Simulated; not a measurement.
Computed with DFT PBE, scalar-relativistic, plane waves, PAW.

Settings: cutoff 420 eV, Γ-centred mesh 12×12×12 on the computed 2-atom cell, Gaussian smearing of 0.10 eV; no spin polarisation.

Structure with the computed forces (eV/Å) in the last three columns:

```xyz
2
Lattice="-0.0099 2.8094 2.7087 2.8739 -0.0257 2.7245 2.8289 2.7801 0.0193" Properties=species:S:1:pos:R:3:forces:R:3 pbc="T T T" pressure_GPa=1.20
Sn    2.8072    2.7495    2.7575   -0.0080    0.0640   -0.2550
P     0.0393    0.0324   -0.0312    0.0080   -0.0640    0.2550
```

Stress tensor (GPa, compression positive):

```
-1.72  0.72 -0.52
 0.72 -0.17 -0.07
-0.52 -0.07  5.49
```

Time and hardware: the PBE single point behind this (2 atoms in its input) took 34 s of wall time on one thread (processor not recorded). The program was a development build.
